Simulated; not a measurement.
TiRu:

```
Ru Ti
1.0
     3.06700    0.00000    0.00000
     0.00000    3.06700    0.00000
     0.00000    0.00000    3.06700
Ru Ti
1 1
Direct
  0.00000 0.00000 0.00000
  0.50000 0.50000 0.50000
```

Program: an electronic-structure code. Alike in all runs: potentials or basis all-electron LAPW, scalar-relativistic; no spin polarisation; cell as given.

Order these runs on this cell by their pressure, lowest first.
A. level PBEsol+D4; k mesh 9 × 9 × 9; cutoff (eV) 270; smearing methfessel-paxton 0.1 eV; basis error allowed 0.001 eV/atom; mesh quality not flagged
B. level PBEsol; k mesh 9 × 9 × 9; cutoff (eV) 270; smearing gaussian 0.02 eV; basis error allowed 0.001 eV/atom; mesh quality not flagged
C. level PBE; k mesh 4 × 4 × 4; cutoff (eV) 239; smearing fermi-dirac 0.04 eV; basis error allowed 0.003 eV/atom; mesh quality coarse

A (-6.7 GPa), B (-4.5 GPa), C (3.3 GPa).

Caveats: some runs use coarse meshes; the k mesh is thin for a metal, which can move the energy by tens of meV per atom (some runs); pairwise dispersion overbinds metals, which lowers pressure and volume (some runs).

Wall-clock times with 2 atoms in the input: PBE single point, 8.3 s; PBEsol single point, 19 s; PBEsol+D4 band structure, 27 s. They ran on one thread of Intel Xeon at 2.5 GHz (Skylake/Cascade Lake). This isn't a like-for-like benchmark. The hosts were shared with other jobs. The program was a development build.
